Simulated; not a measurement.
# VO2 (P2_1/c): notebook

Aim: see how the results for VO2 move with the level of theory and the settings. Levels: LDA, PBEsol+D4. Tasks: band structure, single point, equation of state.

All numbers are computed with an electronic-structure code; they aren't measurements. Logs are shortened: lines on timing, memory, paths and dates and some standing lists are left out, and cuts for length are marked.

**1. Starting point**

The structure is monoclinic, space group P2_1/c (No. 14). Conventional cell: a = 5.436 Å, b = 4.505 Å, c = 5.434 Å, α = 90.00°, β = 112.01°, γ = 90.00°. V (site symmetry 1) has 6 O at 1.88 to 2.00 Å as nearest neighbours. Around O (site symmetry 1) lie 3 V at 1.88 to 2.00 Å. O (site symmetry 1) has 3 V at 1.93 to 1.97 Å as nearest neighbours.

The cell is a database's computed one.

**2. Band structure, LDA, collinear spin, ferromagnetic start**

File input.yaml:

```yaml
crystal:
  lattice:
    - [5.4364849039, 0.0, 0.0]
    - [0.0, 4.504956, 0.0]
    - [-2.0368015928, 0.0, 5.0376292691]
  atoms:
    - { symbol: V, position: [0.249167, 0.004216, 0.245184], spin: 2.0 }
    - { symbol: V, position: [0.750833, 0.504216, 0.254816], spin: 2.0 }
    - { symbol: V, position: [0.750833, 0.995784, 0.754816], spin: 2.0 }
    - { symbol: V, position: [0.249167, 0.495784, 0.745184], spin: 2.0 }
    - { symbol: O, position: [0.400806, 0.298629, 0.10095] }
    - { symbol: O, position: [0.599194, 0.798629, 0.39905] }
    - { symbol: O, position: [0.599194, 0.701371, 0.89905] }
    - { symbol: O, position: [0.400806, 0.201371, 0.60095] }
    - { symbol: O, position: [0.100155, 0.798315, 0.90094] }
    - { symbol: O, position: [0.899845, 0.298315, 0.59906] }
    - { symbol: O, position: [0.899845, 0.201685, 0.09906] }
    - { symbol: O, position: [0.100155, 0.701685, 0.40094] }
hamiltonian:
  xc: lda
  pseudopotentials: { kind: paw }
magnetization:
  spin_polarized: true
kpoints:
  mp_grid: { grid: [5, 6, 5] }
  band_path:
    path:
      - [[0.0, 0.0, 0.0], [-0.5, 0.0, 0.0], [-0.6364284002, 0.0, 0.3637863938], [-0.5, 0.0, 0.5], [-0.5, -0.5, 0.5], [-0.3635715998, -0.5, 0.6362136062], [0.0, -0.5, 0.5], [0.0, 0.0, 0.5], [-0.3635715998, 0.0, 0.6362136062]]
      - [[-0.6364284002, -0.5, 0.3637863938], [-0.5, -0.5, 0.0], [0.0, -0.5, 0.0]]
      - [[-0.5, 0.0, 0.0], [-0.5, -0.5, 0.0]]
    npoints: 10
scf:
  occupations: { method: fermi_dirac, width: 0.05 }
  n_extra_bands: 30
output:
  forces: true
  stress: true
  eigenvalues: true
  fatbands: true
```

Potentials or basis: built-in PAW.

Command:

```console
$ dft run input.yaml --threads 2 --pin off --max-ram 5120MiB --backend cpu --events-out ev --progress --plain --runs-dir out
```

The log of the run:

```text
Warning: RAYON_NUM_THREADS=2 ignored (pool sized by the plan → 2); use --threads N
scf.n_extra_bands = 30 over 50 filled bands (N_el = 100.0): the run solves 80 bands
Engine: dft, aarch64-unknown-linux-gnu
Pseudopotentials: kind: paw
Pseudopotential: V, paw, valence charge 13, recommended cutoff 420 eV (normal), V.paw
Pseudopotential: O, paw, valence charge 6, recommended cutoff 420 eV (normal), O.paw
Functional definition: SPW92
  exchange = slater_x
  correlation = pw_c
Crystal: 12 atoms, lattice volume = 123.377 Å³
Basis set: ecut = 420 eV, 2407 PW (Γ)
Bands: 80, of which v1, the nominal top of the filled ones, is band 50 counted from 1 (49 counted from 0)
Symmetry: 4 space group operations
Space group: P21/c (ITA 14), of the structure as read, at distance tolerance 5.0e-5 Å
Magnetic group: BNS 14.75 (UNI 82), of the structure as read, at distance tolerance 5.0e-5 Å
k-points: 52 of 150
Non-local potential: V, projectors of the file, l = 0: 3, l = 1: 2, l = 2: 3, l = 3: 1
Non-local potential: O, projectors of the file, l = 0: 2, l = 1: 2, l = 2: 1
PAW form: soft (Blöchl's): semilocal exchange-correlation on the pseudo side does not see the compensation charge
PAW frozen core: V, regenerated for the run's functional, and the local potential with it (the file was generated under x = pbe(κ = 0.804, μ = 0.2195149727645171), c = pbe(β = 0.06672455060314922))
PAW frozen core: O, regenerated for the run's functional, and the local potential with it (the file was generated under x = pbe(κ = 0.804, μ = 0.2195149727645171), c = pbe(β = 0.06672455060314922))
PAW one-centre angular grid: V, 590 points (default); XC on 64 Gauss nodes
PAW one-centre angular grid: O, 110 points (default); XC on 64 Gauss nodes
Initial density: superposition of atomic densities (chi_scale 0.1, normalization cell, long waves kept (reshape's long-wave potential 0.00 eV rms))
Starting moments: Σ|m| = 8 μB on 4 of 12 sites
Initial wavefunctions: pseudopotential atomic-orbital guess
Functional: x = slater, c = lda
iter 1 solved again at ethr=1.79e-3 eV; its pass at ethr=3.10e-3 eV (dr2=1.79e0 eV) is discarded
SCF iter   1: F=—  HF=-15893.717008 eV  |F-HF|=—  |Δ(HF+E_count)|=         —  Δρ=4.77e-2 (↑4.51e-2 ↓4.77e-2)  dr2=1.79e0  dr2_m=1.91e0  M=4.000 μB ∫|m|=4.651 μB  β_m=0.30  ethr=1.79e-3  ⟨swp⟩=2.2  Hψ=37405  notcnv=0
Mixer restart at iter 1: flushing history
preconditioner: auto → Kerker (q_TF=auto, 2.634 Å⁻¹)  [metal: Δε(μ)=0.002 eV  Ē_g=13.683 eV  σ=0.050 eV  W_gap=0.01  n_scr=34 (ndim 8)  ℏωp=27.6 eV  f_vac=0.000  D(μ)=10.14/eV (n_scr^D=122)]
spin=Collinear: Kerker preconditioning applied to the charge; magnetization (m = ρ↑ − ρ↓) channel mixes plain (no charge-response kernel on spin).
SCF iter   2: F=—  HF=-15892.345617 eV  |F-HF|=—  |Δ(HF+E_count)|=    1.37e0  Δρ=3.63e-2 (↑2.88e-2 ↓3.63e-2)  dr2=1.12e0  dr2_m=8.87e-1  M=4.000 μB ∫|m|=4.745 μB  β_m=0.61  ethr=1.79e-3  ⟨swp⟩=2.0  Hψ=10037  notcnv=0
SCF iter   3: F=—  HF=-15891.829767 eV  |F-HF|=—  |Δ(HF+E_count)|=   5.16e-1  Δρ=7.59e-3 (↑6.38e-3 ↓7.59e-3)  dr2=2.59e-1  dr2_m=1.45e-2  M=4.000 μB ∫|m|=4.846 μB  β_m=0.66  ethr=1.12e-3  ⟨swp⟩=3.2  Hψ=16333  notcnv=0
SCF iter   4: F=—  HF=-15891.740576 eV  |F-HF|=—  |Δ(HF+E_count)|=   8.92e-2  Δρ=3.14e-3 (↑3.14e-3 ↓2.71e-3)  dr2=6.37e-2  dr2_m=8.40e-4  M=4.000 μB ∫|m|=4.863 μB  β_m=0.83  ethr=2.59e-4  ⟨swp⟩=2.0  Hψ=10850  notcnv=0  defer=1612
SCF iter   5: F=—  HF=-15891.730726 eV  |F-HF|=—  |Δ(HF+E_count)|=   9.85e-3  Δρ=2.06e-3 (↑2.06e-3 ↓1.48e-3)  dr2=1.54e-2  dr2_m=1.37e-4  M=3.999 μB ∫|m|=4.826 μB  β_m=0.92  ethr=6.37e-5  ⟨swp⟩=2.9  Hψ=13044  notcnv=0  defer=1612
SCF iter   6: F=—  HF=-15891.732026 eV  |F-HF|=—  |Δ(HF+E_count)|=   1.30e-3  Δρ=9.94e-4 (↑9.94e-4 ↓7.85e-4)  dr2=3.71e-3  dr2_m=2.43e-5  M=4.000 μB ∫|m|=4.831 μB  β_m=0.81  ethr=1.54e-5  ⟨swp⟩=2.4  Hψ=13683  notcnv=0  defer=1612
SCF iter   7: F=—  HF=-15891.731829 eV  |F-HF|=—  |Δ(HF+E_count)|=   1.97e-4  Δρ=6.09e-4 (↑6.09e-4 ↓4.62e-4)  dr2=1.40e-3  dr2_m=8.75e-6  M=4.000 μB ∫|m|=4.830 μB  β_m=0.83  ethr=3.71e-6  ⟨swp⟩=1.0  Hψ=8644  notcnv=0  defer=1612
SCF iter   8: F=—  HF=-15891.731813 eV  |F-HF|=—  |Δ(HF+E_count)|=   1.65e-5  Δρ=1.25e-4 (↑1.25e-4 ↓1.22e-4)  dr2=8.03e-5  dr2_m=4.87e-8  M=3.999 μB ∫|m|=4.827 μB  β_m=0.91  ethr=1.40e-6  ⟨swp⟩=1.7  Hψ=9328  notcnv=0  defer=1612
SCF iter   9: F=—  HF=-15891.731812 eV  |F-HF|=—  |Δ(HF+E_count)|=   6.80e-7  Δρ=2.93e-5 (↑2.93e-5 ↓2.71e-5)  dr2=2.82e-6  dr2_m=8.18e-9  M=3.999 μB ∫|m|=4.826 μB  β_m=0.92  ethr=8.03e-8  ⟨swp⟩=2.3  Hψ=11234  notcnv=0  defer=1612
SCF iter  10: F=—  HF=-15891.731812 eV  |F-HF|=—  |Δ(HF+E_count)|=   7.04e-8  Δρ=2.00e-5 (↑2.00e-5 ↓1.27e-5)  dr2=1.18e-6  dr2_m=2.16e-8  M=3.999 μB ∫|m|=4.825 μB  β_m=0.96  ethr=2.82e-9  ⟨swp⟩=2.0  Hψ=13141  notcnv=0  defer=1612
SCF iter  11: F=—  HF=-15891.731812 eV  |F-HF|=—  |Δ(HF+E_count)|=   4.60e-8  Δρ=1.57e-6 (↑1.57e-6 ↓1.31e-6)  dr2=8.21e-9  dr2_m=2.58e-10  M=3.999 μB ∫|m|=4.825 μB  β_m=0.98  ethr=1.18e-9  ⟨swp⟩=2.6  Hψ=13643  notcnv=0  defer=1612
SCF iter  12: F=-15891.731812 eV  HF=-15891.731812 eV  |F-HF|=6.60e-9  |Δ(HF+E_count)|=   2.81e-9  Δρ=1.46e-6 (↑1.46e-6 ↓9.12e-7)  dr2=7.35e-9  dr2_m=1.03e-10  M=3.999 μB ∫|m|=4.826 μB  ethr=8.21e-12  ⟨swp⟩=6.4  Hψ=29261  notcnv=0
SCF 1 converged in 12 iterations: F = -15891.731812 eV  dr2 = 7.35e-9
NSCF: frozen V_eff on 113 k-points
SCF converged after 12 iterations
Magnetization: 3.9995 μB (51.9997 up, 48.0003 down)
Absolute magnetization: 4.8257 μB (∫|ρ↑−ρ↓|, with the PAW one-centre terms)
Spin contamination: 0.0634 ħ² per cell (⟨S²⟩ above its minimum at these occupations)
Per-site moments (μB) at R_I (Å): [(0.816481731434405, 0.7758227093661664), (0.8164817314344046, 0.7758227093661663), (0.816481731434405, 0.7758227093661663), (0.8164817314344048, 0.7758227093661664), (-0.04611967954939086, 0.7758227093661664), (-0.04611967954939089, 0.7758227093661663), (-0.04611967954939087, 0.7758227093661663), (-0.04611967954939079, 0.7758227093661664), (-0.04654591178382204, 0.7981672990043411), (-0.046545911783822086, 0.7981672990043414), (-0.04654591178382207, 0.7981672990043414), (-0.046545911783822044, 0.7981672990043412)]
Free energy (F): -15891.731812 eV
Harris-Foulkes:  -15891.731812 eV  (|F-HF|=6.60e-9)
Internal energy: -15891.652114 eV  (E = F + TS)
E sigma→0 (E₀):  -15891.691963 eV
Entropy (-TS):   -0.079697 eV (-6.641 meV/atom)
Fermi energy:    9.884964 eV
--- Per-component energies (eV) ---
  E_band       = -965.726510
  E_kinetic    = 2711.723371
  E_local      = -7192.555733  (includes V_loc(G=0)·N_el)
  E_nonlocal   = 216.287670
  E_hartree    = 2878.301481
  E_xc         = -1089.973188
  E_vxc        = -1395.730316  (∫ρ·V_xc dr)
  E_paw        = -5406.964827  (= ΣΔE_a)
  E_vpaw       = -1062.071538  (= ΣTr[D̂ρ^β])
  E_aug_tail   = 0.020955  (compensation charges beyond the density's cutoff)
  E_ewald      = -8010.651813
  E_core_change = 2.159971  (= ΣΔE_core)
  E_smearing   = -0.079697  (= −TS)
  E_closure    = 0.000000  (closes the sum)
  Σ components = -15891.731812   (vs F -15891.731812, Δ=0.00e0)
--- Forces (eV/Å), atoms counted from 1 ---
  atom   1  V     -0.14843571    -0.05584976    -0.15937818
  atom   2  V      0.14843571    -0.05584976     0.15937818
  atom   3  V      0.14843571     0.05584976     0.15937818
  atom   4  V     -0.14843571     0.05584976    -0.15937818
  atom   5  O      0.20523850     0.25570442    -0.12694798
  atom   6  O     -0.20523850     0.25570442     0.12694798
  atom   7  O     -0.20523850    -0.25570442     0.12694798
  atom   8  O      0.20523850    -0.25570442    -0.12694798
  atom   9  O     -0.16853708     0.24003983     0.14146248
  atom  10  O      0.16853708     0.24003983    -0.14146248
  atom  11  O      0.16853708    -0.24003983    -0.14146248
  atom  12  O     -0.16853708    -0.24003983     0.14146248
  max |Σ_I F_I| component: 2.78e-17 eV/Å
--- Stress (GPa, compression-positive) ---
      -21.857499       0.000000      -9.567901
        0.000000     -15.569745      -0.000000
       -9.567901      -0.000000     -29.452300
  P = ⅓ Tr σ = -22.2932 GPa (-222.932 kbar)
--- Band table (eV; the first three rows and the last of 104) ---
  k-point 0 ↑: bands = ["-55.5026", "-55.4936", "-55.4826", "-55.4826", "-29.7885", "-29.7873", "-29.6470", "-29.6468", "-29.6040", "-29.6035", "-29.6028", "-29.5808", "-29.5592", "-29.5591", "-29.5470", "-29.5470", "-9.5294", "-8.2037", "-8.2031", "-8.0599", "-7.7976", "-7.7930", "-7.5594", "-7.5546", "2.4472", "3.0192", "3.2776", "3.2782", "3.4482", "4.2662", "4.2663", "4.5782", "4.5856", "4.8933", "4.8989", "5.9262", "5.9531", "5.9616", "5.9624", "6.1119", "6.4110", "6.4134", "7.5970", "7.6036", "7.7812", "8.1835", "8.1977", "8.7189", "9.1097", "9.2762", "9.2792", "9.3695", "9.5101", "9.5316", "9.5371", "9.9905", "9.9908", "11.2694", "11.2753", "11.6991", "11.7565", "11.8622", "11.8634", "13.5859", "13.5898", "14.3391", "14.3527", "14.9168", "16.2917", "19.5421", "19.5515", "20.7463", "20.7505", "22.3769", "22.3802", "22.8422", "23.2518", "24.2656", "24.4626", "24.4804"]
  k-point 1 ↑: bands = ["-55.5007", "-55.4926", "-55.4844", "-55.4836", "-29.7714", "-29.7682", "-29.6427", "-29.6416", "-29.6202", "-29.6056", "-29.6047", "-29.6001", "-29.5600", "-29.5597", "-29.5501", "-29.5499", "-9.4073", "-8.3068", "-8.1472", "-8.0345", "-7.8222", "-7.8160", "-7.6235", "-7.5945", "2.6437", "3.1441", "3.4559", "3.5689", "3.6143", "4.0290", "4.2428", "4.4882", "4.5138", "4.7027", "5.1713", "5.4339", "5.7771", "5.9780", "6.0415", "6.1117", "6.4869", "6.6022", "7.1458", "7.2811", "7.6692", "7.8077", "7.8136", "8.5729", "9.3324", "9.4141", "9.5107", "9.5412", "9.7086", "9.8032", "9.8950", "10.0437", "10.1013", "11.1821", "11.2101", "11.6480", "11.8775", "11.9540", "11.9955", "13.3728", "13.4037", "14.0706", "14.3095", "14.7749", "16.6800", "19.9235", "19.9954", "20.1509", "20.9315", "22.4928", "22.8458", "22.9857", "23.2601", "24.0112", "24.3694", "24.4620"]
  k-point 2 ↑: bands = ["-55.4958", "-55.4907", "-55.4886", "-55.4863", "-29.7271", "-29.7187", "-29.6682", "-29.6525", "-29.6273", "-29.6258", "-29.6132", "-29.6117", "-29.5610", "-29.5610", "-29.5551", "-29.5547", "-9.0768", "-8.6475", "-7.9964", "-7.9688", "-7.8863", "-7.7958", "-7.7788", "-7.6831", "3.1329", "3.4907", "3.6454", "3.8653", "3.9056", "3.9736", "4.1240", "4.3109", "4.6595", "4.8223", "4.8381", "5.1255", "5.3184", "5.8583", "6.0494", "6.1216", "6.2414", "6.2489", "6.9110", "7.2328", "7.3087", "7.3448", "7.8823", "8.2254", "9.4347", "9.4678", "9.8278", "9.9240", "10.0090", "10.1273", "10.1715", "10.1911", "10.4557", "10.8999", "11.1541", "11.3754", "12.1991", "12.3375", "12.4566", "12.8238", "13.0662", "13.4507", "14.2798", "14.4521", "17.7345", "19.0122", "20.6763", "21.0606", "21.1211", "22.5122", "22.7760", "22.8758", "23.4049", "23.8869", "24.2597", "24.5768"]
  k-point 51 ↓: bands = ["-54.4428", "-54.4428", "-54.4296", "-54.4296", "-28.7493", "-28.7493", "-28.6679", "-28.6679", "-28.6380", "-28.6380", "-28.5756", "-28.5756", "-28.5106", "-28.5106", "-28.4862", "-28.4862", "-8.6603", "-8.6603", "-8.2225", "-8.2225", "-7.8753", "-7.8753", "-7.7909", "-7.7909", "3.2282", "3.2282", "3.5919", "3.5919", "4.0674", "4.0674", "4.4477", "4.4477", "5.0488", "5.0488", "5.6492", "5.6492", "5.8975", "5.8975", "6.4531", "6.4531", "6.5730", "6.5730", "6.7837", "6.7837", "7.3396", "7.3396", "7.6693", "7.6693", "10.4480", "10.4480", "10.5330", "10.5330", "10.8055", "10.8055", "11.1215", "11.1215", "11.7272", "11.7272", "11.7999", "11.7999", "12.7848", "12.7848", "13.7644", "13.7644", "13.9999", "13.9999", "14.6068", "14.6068", "19.5224", "19.5224", "20.5384", "20.5384", "21.7675", "21.7675", "22.4593", "22.4593", "23.6327", "23.6327", "24.0732", "24.0732"]
```

It took 1.7 min on 2 threads of Arm Neoverse V2, shared host; peak memory 1.1 GiB.

Results:

* Free energy: -15891.7318 eV
* Pressure: -22.3 GPa
* Largest force: 0.352 eV/Å
* Band gap on the k mesh: none (metal or under the smearing width)
* Net moment: 4.00 μB per cell
* Absolute moment: 4.83 μB per cell
* Site moments: V +0.82; O -0.05 μB

Forces in eV/Å, atoms in the order of the input:
```
V   -0.148 -0.056 -0.159
V    0.148 -0.056  0.159
V    0.148  0.056  0.159
V   -0.148  0.056 -0.159
O    0.205  0.256 -0.127
O   -0.205  0.256  0.127
O   -0.205 -0.256  0.127
O    0.205 -0.256 -0.127
O   -0.169  0.240  0.141
O    0.169  0.240 -0.141
O    0.169 -0.240 -0.141
O   -0.169 -0.240  0.141
```

Stress tensor (GPa, compression positive):
```
-21.86   0.00  -9.57
  0.00 -15.57   0.00
 -9.57   0.00 -29.45
```

Levels at the corners of the path, in eV from the Fermi level:
Spin up:
```tsv
point	band 49	band 50	band 51	band 52	band 53	band 54	band 55	band 56
Γ	-0.78	-0.61	-0.61	-0.52	-0.37	-0.35	-0.35	0.11
Y	-0.43	-0.40	0.03	0.08	0.19	0.23	0.26	0.42
H	-0.13	-0.09	-0.08	0.15	0.21	0.43	0.44	0.88
C	-0.14	-0.14	0.09	0.09	0.38	0.38	0.65	0.65
E	-0.73	-0.73	-0.62	-0.62	-0.32	-0.32	0.11	0.11
M1	-0.45	-0.45	-0.39	-0.39	-0.12	-0.12	0.25	0.25
A	-0.07	-0.07	-0.03	-0.03	0.17	0.17	0.21	0.21
X	-0.43	-0.43	0.05	0.05	0.21	0.21	0.33	0.33
H1	-0.13	-0.09	-0.08	0.15	0.21	0.43	0.44	0.88
M	-0.45	-0.45	-0.39	-0.39	-0.12	-0.12	0.25	0.25
D	-0.09	-0.09	-0.02	-0.02	0.17	0.17	0.20	0.20
Z	-0.14	-0.14	0.12	0.12	0.30	0.30	0.38	0.38
Y	-0.43	-0.40	0.03	0.08	0.19	0.23	0.26	0.42
D	-0.09	-0.09	-0.02	-0.02	0.17	0.17	0.20	0.20
```
Spin down:
| point | band 44 | band 45 | band 46 | band 47 | band 48 | band 49 | band 50 | band 51 | band 52 | band 53 |
| --- | --- | --- | --- | --- | --- | --- | --- | --- | --- | --- |
| Γ | -2.35 | -2.14 | -1.76 | -1.75 | -1.27 | 0.29 | 0.30 | 0.30 | 0.42 | 0.57 |
| Y | -2.66 | -2.60 | -2.50 | -1.95 | -1.88 | 0.51 | 0.52 | 1.00 | 1.04 | 1.06 |
| H | -2.86 | -2.85 | -2.80 | -1.97 | -1.97 | 0.90 | 0.92 | 0.92 | 0.94 | 1.26 |
| C | -3.33 | -2.76 | -2.76 | -2.02 | -2.02 | 0.85 | 0.85 | 1.18 | 1.18 | 1.30 |
| E | -2.92 | -2.53 | -2.53 | -2.34 | -2.34 | 0.30 | 0.30 | 0.30 | 0.30 | 0.67 |
| M1 | -3.16 | -2.79 | -2.79 | -2.32 | -2.32 | 0.50 | 0.50 | 0.55 | 0.55 | 0.81 |
| A | -3.28 | -2.36 | -2.36 | -2.34 | -2.34 | 0.87 | 0.87 | 0.87 | 0.87 | 1.09 |
| X | -2.66 | -2.55 | -2.55 | -1.92 | -1.92 | 0.50 | 0.50 | 1.01 | 1.01 | 1.14 |
| H1 | -2.86 | -2.85 | -2.80 | -1.97 | -1.97 | 0.90 | 0.92 | 0.92 | 0.94 | 1.26 |
| M | -3.16 | -2.79 | -2.79 | -2.32 | -2.32 | 0.50 | 0.50 | 0.55 | 0.55 | 0.81 |
| D | -3.26 | -2.39 | -2.39 | -2.31 | -2.31 | 0.83 | 0.83 | 0.91 | 0.91 | 1.09 |
| Z | -2.72 | -2.00 | -2.00 | -1.92 | -1.92 | 0.85 | 0.85 | 1.05 | 1.05 | 1.22 |
| Y | -2.66 | -2.60 | -2.50 | -1.95 | -1.88 | 0.51 | 0.52 | 1.00 | 1.04 | 1.06 |
| D | -3.26 | -2.39 | -2.39 | -2.31 | -2.31 | 0.83 | 0.83 | 0.91 | 0.91 | 1.09 |

Caveat: so large a pressure means that the cell lies far from this level's equilibrium, or that cutoff or potentials fall short; the pressure holds a Pulay correction of +1.1 GPa for the finite cutoff; semilocal functionals often make such compounds metallic where correlation or magnetic order opens a gap, which also shifts bond lengths; the PAW data sets come from PBE, with cores solved anew for the run's functional, which leaves a small shift of forces and pressure.

(Continued in part 2 of 2.)
